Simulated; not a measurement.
## Epitaxial strain in Rh: moduli and critical thickness

The calculation used an electronic-structure code, DFT PBEsol, scalar-relativistic, plane waves, PAW. Settings: 420 eV cutoff, 24×24×6 k-mesh, Gaussian smearing of 0.10 eV, no spin polarisation.

Starting point, cell and atoms relaxed:

```
Rh
1.0
     2.67543    0.00000    0.00000
    -1.33772    2.31699    0.00000
     0.00000    0.00000    8.72714
Rh
4
Direct
  0.00000 0.00000 0.00000
  0.33333 0.66667 0.25000
  0.00000 0.00000 0.50000
  0.66667 0.33333 0.75000
```

The a-b plane is strained alike in both directions, as on a substrate, while c and the atoms relax within the symmetry that the strain leaves. Stress is positive in compression; energies are free energies at the smearing used, per atom. In a metal the modulus and the response of c depend on the k mesh and the smearing, and in simple metals such as Al they can be off by tens of per cent.

```tsv
strain (%)	c (Å)	σ in plane (GPa)	ΔE (meV/atom)
-3.0	8.8935	22.12	52.14
-2.0	8.8368	13.82	22.24
-1.0	8.7814	6.48	5.34
+0.0	8.7271	0.00	0.00
+1.0	8.6738	-5.69	4.93
+2.0	8.6193	-10.58	18.85
+3.0	8.5634	-14.74	40.52
```

Problem. Get the biaxial modulus twice, from the stresses and from the energies of the innermost pair.

Solution. From stress: M = −Δσ/Δε = (6.48 − (-5.69)) / 0.020 = 608 GPa. Two in-plane directions each store σε/2, so the energy density is Mε²: M = (mean ΔE)/(V ε²) = 5.13 meV / (13.525 Å³ × 0.010²) × 0.16022 GPa Å³/meV = 608 GPa. The two agree.

Problem. How well does Mε², with M from the stresses, predict the outermost points?

Solution. 46.2 meV predicted against 52.1 computed at -3.0 %; 46.2 meV predicted against 40.5 computed at +3.0 %. Compression costs more than stretching, the usual sign of bonds that stiffen as they shorten.

Problem. How does c respond, and up to what thickness can a film with 1 % or 2 % misfit stay coherent on a thick substrate?

Solution. c answers with ε_c = −0.62 ε. In an isotropic solid that ratio is 2ν/(1 − ν), so ν = r/(2 + r) = 0.24. A film of thickness h stores Mε²h per area, 60.8 mJ/m² per nm at 1 %. The Matthews–Blakeslee balance for pure edge misfit dislocations, h = b/(8πf(1 + ν)) × (ln(h/b) + 1), with b taken as the in-plane vector a = 2.68 Å, solved by iteration, gives 2.9 nm at f = 1 % and 1.0 nm at 2 %. This is an isotropic estimate in which the moduli cancel; the real Burgers vector, glide system, anisotropy and slow kinetics can shift it by a factor of a few, mostly upward.

This form isn't the element's structure at ambient conditions.

Double-hexagonal close-packed Rh strongly resists in-plane strain, and c compensates only partly: the cell gains volume when stretched and loses it when compressed. This fits a transition metal whose partly filled 4d band gives strong bonding, with resistance to shear as well as to volume change. The low effective Poisson ratio of 0.24 expresses the same balance.

The stress curve steepens steadily into compression and flattens into tension. As the atoms approach, the repulsion from overlapping electron shells rises faster than the d-band bonding can offset; as they separate, both weaken and the restoring force grows more slowly. A single modulus therefore serves small misfits of either sign, but at larger ones it understates the energy of a compressed film and overstates that of a stretched one.

At 2 % misfit the estimated coherent thickness of 1.0 nm amounts to only a few close-packed layers, where surface stress and bonding to the substrate probably matter as much as bulk elasticity. The bulk strain energies don't show whether such a film would keep this stacking rather than turn fcc.

Wall-clock times with 4 atoms in the input, where recorded: PBEsol single point, 16 s; PBEsol cell relaxation (6 runs), 75 to 84 s each. They ran on one thread of Arm Neoverse V2. Launch command: `dft run input.yaml --threads 1 --pin off --max-ram 2560MiB --backend cpu --events-out ev --progress --plain --runs-dir out`. The times give a sense of scale, and aren't a controlled comparison. The hosts were shared with other jobs. The program was a development build.
